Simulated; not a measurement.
# Run record: FeS

We look at FeS: the coordinates of a database entry, unrelaxed (space group P4/nmm), with 4 atoms per cell. Forces or pressure are large there, so the entry is far from the computed equilibrium and may be faulty or of a sample under other conditions. Source: COD entry 9011800, which need not be the ambient phase.

These are results of DFT, PBE, PAW, plane waves, scalar-relativistic (development build ahead of 0.2.0), not measurements.

Input file:

```yaml
crystal:
  lattice:
    - [3.6735, 0.0, 0.0]
    - [0.0, 3.6735, 0.0]
    - [0.0, 0.0, 5.0328]
  atoms:
    - { symbol: Fe, position: [0.0, 0.0, 0.0], spin: 4.0 }
    - { symbol: Fe, position: [0.5, 0.5, 0.0], spin: -4.0 }
    - { symbol: S, position: [0.0, 0.5, 0.2602] }
    - { symbol: S, position: [0.5, 0.0, 0.7398] }
magnetization:
  spin_polarized: true
hamiltonian:
  xc: pbe
  pseudopotentials: { kind: paw }
basis:
  ecutwfc: 420
kpoints:
  mp_grid: { grid: [5, 5, 4] }
scf:
  occupations: { method: gaussian, width: 0.1 }
  lower_state_search: standard
output:
  forces: true
  stress: true
```

Output (shortened):

```
the run goes by scf.lower_state_search standard: where its kind and settings allow, a search for a lower-energy state can add stability tests and further SCF calculations, which can take several times, in some runs tens of times, as long as the SCF (see the manual's entry of the key); [...]
Pseudopotentials: kind: paw
Pseudopotential: Fe, paw, valence charge 16, recommended cutoff 420 eV (normal), Fe.paw
Pseudopotential: S, paw, valence charge 6, recommended cutoff 420 eV (normal), S.paw
Functional definition: PBE
Crystal: 4 atoms, lattice volume = 67.916 Å³
Basis set: ecut = 420 eV, 1329 PW (Γ), exchange–correlation on 50×50×72 points (8 copies of the dense FFT grid, shifted against one another)
Bands: 32, of which v1, the nominal top of the filled ones, is band 22 counted from 1 (21 counted from 0)
Symmetry: 8 space group operations
Space group: P-4m2 (ITA 115), of the structure as read, at distance tolerance 4.1e-5 Å
Magnetic group: BNS 129.418 (UNI 1078), of the structure as read, at distance tolerance 4.1e-5 Å
k-points: 18 of 100 (time reversal used)
Non-local potential: Fe, projectors of the file, l = 0: 3, l = 1: 2, l = 2: 3, l = 3: 1
Non-local potential: S, projectors of the file, l = 0: 2, l = 1: 2, l = 2: 2
Initial density: superposition of atomic densities (chi_scale 0.1, normalization cell, long waves kept (reshape's long-wave potential 0.05 eV rms))
Starting moments: Σ|m| = 8 μB on 2 of 4 sites
Starting magnetic order: antiferromagnet; an inversion exchanges its spin sublattices: spin-degenerate at every k-point
Initial wavefunctions: pseudopotential atomic-orbital guess
Functional: x = pbe(κ = 0.804, μ = 0.2195149727645171), c = pbe(β = 0.06672455060314922)
SCF iter   1: F=—  HF=-10765.680080 eV  |F-HF|=—  |Δ(HF+E_count)|=         —  Δρ=1.09e-1 (↑1.09e-1 ↓1.09e-1)  dr2=7.48e0  dr2_m=6.68e0  M=0.000 μB ∫|m|=4.546 μB  β_m=0.30  ethr=3.10e-3  ⟨swp⟩=5.7  Hψ=5067  notcnv=0  defer=32
Mixer restart at iter 1: flushing history
preconditioner: auto → Kerker (q_TF=auto, 2.538 Å⁻¹)  [metal: Δε(μ)=0.058 eV  Ē_g=9.321 eV  σ=0.100 eV  W_gap=0.31  n_scr=20 (ndim 8)  ℏωp=23.8 eV  f_vac=0.000  D(μ)=2.82/eV (n_scr^D=28)]
spin=Collinear: Kerker preconditioning applied to the charge; magnetization (m = ρ↑ − ρ↓) channel mixes plain (no charge-response kernel on spin).
SCF iter   2: F=—  HF=-10766.785843 eV  |F-HF|=—  |Δ(HF+E_count)|=    1.11e0  Δρ=8.53e-2 (↑8.53e-2 ↓8.53e-2)  dr2=4.35e0  dr2_m=4.23e0  M=0.000 μB ∫|m|=4.306 μB  β_m=0.65  ethr=3.10e-3  ⟨swp⟩=2.2  Hψ=1913  notcnv=0  defer=154
SCF iter   3: F=—  HF=-10767.425927 eV  |F-HF|=—  |Δ(HF+E_count)|=   6.40e-1  Δρ=3.11e-2 (↑3.10e-2 ↓3.11e-2)  dr2=2.84e0  dr2_m=1.07e-1  M=-0.001 μB ∫|m|=3.361 μB  β_m=0.56  ethr=3.10e-3  ⟨swp⟩=3.1  Hψ=2008  notcnv=0  defer=154
SCF iter   4: F=—  HF=-10766.701585 eV  |F-HF|=—  |Δ(HF+E_count)|=   7.24e-1  Δρ=1.14e-2 (↑1.14e-2 ↓1.14e-2)  dr2=2.41e-1  dr2_m=2.47e-2  M=-0.000 μB ∫|m|=2.979 μB  β_m=0.78  ethr=3.10e-3  ⟨swp⟩=3.4  Hψ=2341  notcnv=0  defer=186
SCF iter   5: F=—  HF=-10766.834887 eV  |F-HF|=—  |Δ(HF+E_count)|=   1.33e-1  Δρ=1.13e-2 (↑1.13e-2 ↓1.13e-2)  dr2=1.42e-1  dr2_m=4.60e-2  M=0.000 μB ∫|m|=2.999 μB  β_m=0.89  ethr=5.47e-4  ⟨swp⟩=2.9  Hψ=2151  notcnv=0  defer=186
SCF iter   6: F=—  HF=-10766.881987 eV  |F-HF|=—  |Δ(HF+E_count)|=   4.71e-2  Δρ=2.97e-3 (↑2.74e-3 ↓2.97e-3)  dr2=3.09e-2  dr2_m=1.24e-3  M=-0.000 μB ∫|m|=3.282 μB  β_m=0.94  ethr=3.22e-4  ⟨swp⟩=2.0  Hψ=1766  notcnv=0  defer=186
SCF iter   7: F=—  HF=-10766.892806 eV  |F-HF|=—  |Δ(HF+E_count)|=   1.08e-2  Δρ=4.66e-3 (↑4.66e-3 ↓3.85e-3)  dr2=3.93e-2  dr2_m=2.61e-3  M=0.002 μB ∫|m|=3.324 μB  β_m=0.97  ethr=7.02e-5  ⟨swp⟩=1.2  Hψ=1452  notcnv=0  defer=186
SCF iter   8: F=—  HF=-10766.890438 eV  |F-HF|=—  |Δ(HF+E_count)|=   2.37e-3  Δρ=3.95e-3 (↑1.01e-3 ↓3.95e-3)  dr2=1.04e-2  dr2_m=2.27e-3  M=-0.006 μB ∫|m|=3.354 μB  β_m=0.71  ethr=7.02e-5  ⟨swp⟩=2.0  Hψ=1488  notcnv=0  defer=186
[... 1 iterations left out ...]
SCF iter  10: F=—  HF=-10766.888939 eV  |F-HF|=—  |Δ(HF+E_count)|=   6.03e-5  Δρ=1.88e-4 (↑1.68e-4 ↓1.88e-4)  dr2=1.36e-5  dr2_m=1.69e-5  M=-0.001 μB ∫|m|=3.405 μB  β_m=0.93  ethr=7.23e-7  ⟨swp⟩=2.1  Hψ=1673  notcnv=0  defer=186
SCF iter  11: F=—  HF=-10766.888945 eV  |F-HF|=—  |Δ(HF+E_count)|=   5.46e-6  Δρ=3.82e-5 (↑3.79e-5 ↓3.82e-5)  dr2=3.22e-6  dr2_m=1.00e-7  M=-0.000 μB ∫|m|=3.411 μB  β_m=0.96  ethr=3.08e-8  ⟨swp⟩=2.2  Hψ=1661  notcnv=0  defer=186
SCF iter  12: F=—  HF=-10766.888947 eV  |F-HF|=—  |Δ(HF+E_count)|=   2.70e-6  Δρ=3.11e-5 (↑2.72e-5 ↓3.11e-5)  dr2=5.27e-7  dr2_m=4.40e-7  M=-0.000 μB ∫|m|=3.411 μB  β_m=0.98  ethr=7.32e-9  ⟨swp⟩=2.0  Hψ=1632  notcnv=0  defer=186
SCF iter  13: F=—  HF=-10766.888947 eV  |F-HF|=—  |Δ(HF+E_count)|=   9.30e-8  Δρ=1.54e-5 (↑1.12e-5 ↓1.54e-5)  dr2=4.45e-7  dr2_m=7.02e-9  M=-0.000 μB ∫|m|=3.412 μB  β_m=0.99  ethr=1.20e-9  ⟨swp⟩=2.0  Hψ=1625  notcnv=0  defer=186
SCF iter  14: F=—  HF=-10766.888947 eV  |F-HF|=—  |Δ(HF+E_count)|=   2.54e-8  Δρ=5.15e-6 (↑4.80e-6 ↓5.15e-6)  dr2=6.22e-8  dr2_m=9.74e-10  M=-0.000 μB ∫|m|=3.411 μB  β_m=1.00  ethr=1.01e-9  ⟨swp⟩=2.0  Hψ=1253  notcnv=0  defer=186
SCF iter  15: F=—  HF=-10766.888947 eV  |F-HF|=—  |Δ(HF+E_count)|=   2.93e-9  Δρ=2.27e-6 (↑1.92e-6 ↓2.27e-6)  dr2=1.01e-8  dr2_m=2.04e-10  M=-0.000 μB ∫|m|=3.411 μB  β_m=1.00  ethr=1.41e-10  ⟨swp⟩=2.2  Hψ=1503  notcnv=0  defer=186
SCF iter  16: F=-10766.888947 eV  HF=-10766.888947 eV  |F-HF|=6.56e-9  |Δ(HF+E_count)|=   1.06e-9  Δρ=2.03e-6 (↑2.03e-6 ↓1.05e-6)  dr2=7.11e-9  dr2_m=1.80e-10  M=-0.000 μB ∫|m|=3.411 μB  ethr=2.29e-11  ⟨swp⟩=2.0  Hψ=2732  notcnv=0
SCF 1 converged in 16 iterations: F = -10766.888947 eV  dr2 = 7.11e-9
  greatest PAW one-centre occupation: 1.001 electrons in one spin orbital (limit 2), on the Fe atom at site 1 (counted from 0), in its partial waves of l = 1
SCF converged after 16 iterations
Magnetization: -0.0000 μB (22.0000 up, 22.0000 down)
Absolute magnetization: 3.4109 μB (∫|ρ↑−ρ↓|, with the PAW one-centre terms)
Spin contamination: 1.0813 ħ² per cell (⟨S²⟩ above its minimum at these occupations)
Per-site moments (μB) at R_I (Å): [(1.5131, 0.9305), (-1.5131, 0.9305), (-4.9247e-8, 0.9305), (-4.9247e-8, 0.9305)]
Free energy (F): -10766.888947 eV
Harris-Foulkes:  -10766.888947 eV  (|F-HF|=6.56e-9)
Internal energy: -10766.877036 eV  (E = F + TS)
E sigma→0 (E₀):  -10766.882991 eV
Entropy (-TS):   -0.011912 eV (-2.978 meV/atom)
Fermi energy:    9.658374 eV
--- Per-component energies (eV) ---
  E_band       = -684.323598
  E_kinetic    = 916.963527
  E_local      = -7427.075242  (includes V_loc(G=0)·N_el)
  E_nonlocal   = 494.549996
  E_hartree    = 3208.319981
  E_xc         = -429.175816
  E_vxc        = -477.487157  (∫ρ·V_xc dr)
  E_paw        = -3933.283430  (= ΣΔE_a)
  E_vpaw       = -607.910530  (= ΣTr[D̂ρ^β])
  E_aug_tail   = 0.001525  (compensation charges beyond the density's cutoff)
  E_ewald      = -3597.177576
  E_smearing   = -0.011912  (= −TS)
  E_closure    = -0.000000  (closes the sum)
  Σ components = -10766.888947   (vs F -10766.888947, Δ=0.00e0)
--- Forces (eV/Å), atoms counted from 1 ---
  atom   1  Fe     0.00000000     0.00000000     0.00000000
  atom   2  Fe    -0.00000000     0.00000000     0.00000000
  atom   3  S      0.00000000     0.00000000    -1.15144479
  atom   4  S     -0.00000000     0.00000000     1.15144479
  max |Σ_I F_I| component: 2.22e-16 eV/Å
--- Stress (GPa, compression-positive) ---
       -6.348578       0.000000       0.000000
        0.000000      -6.348578       0.000000
        0.000000       0.000000      -3.919114
  P = ⅓ Tr σ = -5.5388 GPa (-55.388 kbar)
```

Among 12 converged runs of this cell from various starts and settings, this end is the lowest found.

The log names the space group P-4m2, not the crystal's P4/nmm, as the starting moments make like atoms unequal.

The mesh is too coarse to rank close states of a metal with certainty: differences of some tens of meV/atom may change, at times in sign.

The run took 7.5 s on 2 threads of Arm Neoverse V1, on a shared host, peak memory 0.35 GiB.
